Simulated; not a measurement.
A run of the program is set up as follows.

The input input.yaml:

```yaml
crystal:
  lattice:
    - [-3.2902735919, 3.2902735919, 2.6464727123]
    - [3.2902735919, -3.2902735919, 2.6464727123]
    - [3.2902735919, 3.2902735919, -2.6464727123]
  atoms:
    - { symbol: Hf, position: [0.648132, 0.160226, 0.812391] }
    - { symbol: Hf, position: [0.158228, 0.346378, 0.515568] }
    - { symbol: Hf, position: [0.359576, 0.855837, 0.20297] }
    - { symbol: Hf, position: [0.854522, 0.656425, 0.505059] }
    - { symbol: Ge, position: [0.239296, 0.241107, -0.001298] }
    - { symbol: Ge, position: [0.749175, 0.752962, -0.004153] }
hamiltonian:
  xc: pbe
  pseudopotentials: { kind: paw }
kpoints:
  mp_grid: { grid: [7, 7, 7] }
scf:
  occupations: { method: fermi_dirac, width: 0.05 }
output:
  forces: true
  stress: true
  eigenvalues: true
  write_density: true
  write_potential: true
  elf: true
  volumetric_format: npy
```

Potentials or basis: built-in PAW.

The run is started by

```bash
$ dft run input.yaml --threads 2 --pin off --max-ram 5120MiB --backend cpu --events-out ev --progress --plain --runs-dir out
```

(1) Estimate the pressure.

(2) What does it give for the largest force?

Answers

(1) 3.0 GPa.

(2) 0.779 eV/Å.

Run time: the PBE single point behind this (6 atoms in its input) took 2.8 min of wall time on 2 threads of Arm Neoverse V1, with a peak memory of 1.2 GiB. The host was shared with other jobs. The program was a development build.
